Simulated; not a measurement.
Crystal: VO2.

```
CELL_PARAMETERS angstrom
2.93298 0.00000 0.00000
1.13605 7.27144 0.00000
1.28528 -0.00142 7.30289
ATOMIC_POSITIONS crystal
V 0.33290 0.81887 0.48142
V 0.82639 0.51852 0.81947
V 0.17361 0.48148 0.18053
V 0.66710 0.18113 0.51858
O 0.21481 0.63417 0.94617
O 0.82400 0.94611 0.36633
O 0.78519 0.36583 0.05383
O 0.17600 0.05389 0.63367
O 0.13002 0.29622 0.38050
O 0.51860 0.62102 0.29371
O 0.48140 0.37898 0.70629
O 0.86998 0.70378 0.61950
```

The cell comes from a database or a generator and needn't be the stable form of this composition.

```yaml
Program: an electronic-structure code
Task: relaxation of cell and atoms
Functional: PBEsol
Dispersion: D4
Potentials_or_basis: built-in PAW
Cutoff: "420 eV (not typed: the program's choice for these potentials)"
k_mesh: 9 × 4 × 4
Occupations: fermi-dirac, width 0.05 eV
Spin: collinear spin, ferromagnetic start
Starting_moments: "[2.0, 2.0, 2.0, 2.0, 0.0, 0.0, 0.0, 0.0, 0.0, 0.0, 0.0, 0.0] μB"
```

At the start: volume 12.98 Å³/atom.

Where does the relaxation end?

It ends after 13 steps and the volume is 11.53 Å³/atom (-11.2 %); space group I4/m (No. 87, to 0.05 Å); moment 4.00 μB per cell.

The path:
| step | energy change (eV) | largest force (eV/Å) | volume (Å³) |
| --- | --- | --- | --- |
| 1 | 0.0000 | 0.9889 | 155.75 |
| 2 | -0.7272 | 0.6947 | 145.90 |
| 3 | -1.0220 | 0.4716 | 136.56 |
| 4 | -1.0223 | 1.0634 | 139.03 |
| 5 | -1.0343 | 0.6798 | 138.63 |
| 6 | -1.1506 | 0.0972 | 139.91 |
| 7 | -1.1609 | 0.0251 | 139.17 |
| 8 | -1.1620 | 0.0152 | 138.97 |
| 9 | -1.1619 | 0.0045 | 139.00 |
| 10 | -1.1223 | 0.0042 | 139.00 |
| 11 | -1.1267 | 0.0120 | 138.32 |
| 12 | -1.1266 | 0.0011 | 138.34 |
| 13 | -1.1237 | 0.0011 | 138.34 |

Final structure:
```yaml
crystal:
  lattice:
    - [2.80212, 0.06324, 0.03462]
    - [1.24214, 7.05534, 0.01633]
    - [1.31410, 0.02927, 7.04183]
  atoms:
    - { symbol: V, position: [0.36140, 0.81676, 0.46039] }
    - { symbol: V, position: [0.82177, 0.53967, 0.81678] }
    - { symbol: V, position: [0.17823, 0.46033, 0.18322] }
    - { symbol: V, position: [0.63860, 0.18324, 0.53961] }
    - { symbol: O, position: [0.19935, 0.64393, 0.95741] }
    - { symbol: O, position: [0.84329, 0.95732, 0.35608] }
    - { symbol: O, position: [0.80065, 0.35607, 0.04259] }
    - { symbol: O, position: [0.15671, 0.04268, 0.64392] }
    - { symbol: O, position: [0.16191, 0.29421, 0.38199] }
    - { symbol: O, position: [0.54392, 0.61792, 0.29428] }
    - { symbol: O, position: [0.45608, 0.38208, 0.70572] }
    - { symbol: O, position: [0.83809, 0.70579, 0.61801] }
```

Caveat: the plane-wave basis is chosen anew once the cell has moved, so the energies of steps on either side of that aren't comparable; the pressure holds a Pulay correction of +0.8 GPa for the finite cutoff; the PAW data sets come from PBE, with cores solved anew for the run's functional, which leaves a small shift of forces and pressure.

The PBEsol+D4 cell relaxation behind this (12 atoms in its input) needed 4.2 min on 2 threads of AMD EPYC 9B45 (Zen 5), with a peak memory of 1.3 GiB. Launch command: `dft run input.yaml --threads 2 --pin off --max-ram 5120MiB --backend cpu --events-out ev --progress --plain --runs-dir out`. The host was shared with other jobs. The program was a development build.
